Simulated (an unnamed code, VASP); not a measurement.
One calculation of Fe2Si, two programs

```
CELL_PARAMETERS angstrom
3.82033 0.00000 0.00000
-1.91016 3.30850 0.00000
0.00000 0.00000 4.71910
ATOMIC_POSITIONS crystal
Fe 0.00000 0.00000 0.00000
Fe 0.00000 0.00000 0.50000
Fe 0.66667 0.33333 0.32093
Fe 0.33333 0.66667 0.67907
Si 0.33333 0.66667 0.18118
Si 0.66667 0.33333 0.81882
```

Change from the starting cell: volume scaled by 0.94.

Alike in both runs: task single point; functional PBE; k mesh 8 × 8 × 6; occupations fermi-dirac, width 0.05 eV; collinear spin, ferromagnetic start.

```csv
,VASP,unnamed code
version,VASP 6.6.1,unnamed code
potentials or method,"VASP PAW PBE potentials, release 64 (Fe, Si)",unnamed-code PAW
plane-wave cutoff (eV),520,420
valence electrons in the cell,40,72
```

The unnamed code gave:

```
gap on the k mesh at the Fermi level (eV)                     : none
pressure (GPa)                                                : 22.5
largest component of the traceless stress (GPa)               : 1.47
rms of the force components (eV/Å)                            : 0.070
net moment per atom (μB)                                      : 0.66
size of the moment on the site where the two differ most (μB) : 0.21
```

Question: Estimate VASP's values.

Answer: gap on the k mesh at the Fermi level (eV): none; pressure (GPa): 22.6; largest component of the traceless stress (GPa): 1.46; rms of the force components (eV/Å): 0.075; net moment per atom (μB): 0.66; size of the moment on the site where the two differ most (μB): 0.18.

Site moments also hang on the region over which each program counts them. Atom by atom the forces differ by 0.009 eV/Å (rms over components). A gap of «none» marks a metal or a gap that the smearing closes. The two sets of potentials don't hold the same shells in valence.

Cost of the runs:

|  | VASP | unnamed code |
| --- | --- | --- |
| wall time | not given | 17 s |
| run on | 1 core | 2 threads |
| processor | Intel Xeon Platinum 8488C (Sapphire Rapids) | Arm Neoverse V1 |
| launch command | `mpirun -np 1 vasp_std > vasp.out` | `dft run input.yaml --threads 2 --pin off --max-ram 5120MiB --backend cpu --events-out ev --progress --plain --runs-dir out` |

Each time is that of a single run on a host shared with other jobs, which can slow it. A time includes anything else that the run computed. The unnamed code was a development build. These times show the scale of the cost.
